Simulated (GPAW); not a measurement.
Write an ASE script for GPAW 26.7.0 that does the following.

```
Task                : single point
Functional          : PBE
Potentials or basis : GPAW PAW data sets (gpaw-data 1.2.1)
Cutoff              : 600 eV
Basis               : pw
k mesh              : 12 × 12 × 11
Occupations         : fermi-dirac, width 0.05 eV
Spin                : no spin polarisation
Maxiter             : 150
```

Crystal: Si.

```
Si
1.0
     2.62054    0.00000    0.00000
    -1.31027    2.26946    0.00000
     0.00000    0.00000    2.41703
Si
1
Direct
  0.00000 0.00000 0.00000
```

The cell isn't the ideal one: strain = -0.02.

One way to write it, as run:

run.py

```python
from ase import Atoms
from ase.dft.bandgap import bandgap
from ase.io import write
from ase.units import GPa
from gpaw import GPAW, PW

atoms = Atoms(['Si'],
              cell=[[2.6205428149, 0.0, 0.0],
                    [-1.3102714075, 2.2694566494, 0.0],
                    [0.0, 0.0, 2.4170273022]],
              scaled_positions=[[0.0, 0.0, 0.0]],
              pbc=True)

calc = GPAW(mode=PW(600),
            xc='PBE',
            kpts={'size': (12, 12, 11), 'gamma': True},
            occupations={'name': 'fermi-dirac', 'width': 0.05},
            nbands=8,
            convergence={'density': 1e-05, 'energy': 1e-05},
            maxiter=150,
            txt='gpaw.txt')
atoms.calc = calc
energy = atoms.get_potential_energy()
forces = atoms.get_forces()
stress = atoms.get_stress()
calc.write('gs.gpw')
write('result.traj', atoms)
print(f'Energy: {energy:.6f} eV')
print('Forces (eV/A):')
print(forces.round(4))
print('Stress (GPa):', (stress / GPa).round(3))
print('Fermi level:', round(calc.get_fermi_level(), 4), 'eV')
print(f'Gap: {bandgap(calc)[0]:.4f} eV, direct: {bandgap(calc, direct=True)[0]:.4f} eV')
```

Potentials or basis: GPAW PAW data sets (gpaw-data 1.2.1), pw.

Command:

```sh
$ OMP_NUM_THREADS=1 python run.py
```

It gave:

```yaml
Pressure: 6.5 GPa
Band_gap_on_the_k_mesh: none (metal or under the smearing width)
```

Caveat: the density grid can change from cell to cell, which puts small steps into energies and stress.

Run time: 8.9 s on 1 thread of Arm Neoverse V1, on a shared host, peak memory 0.13 GiB.
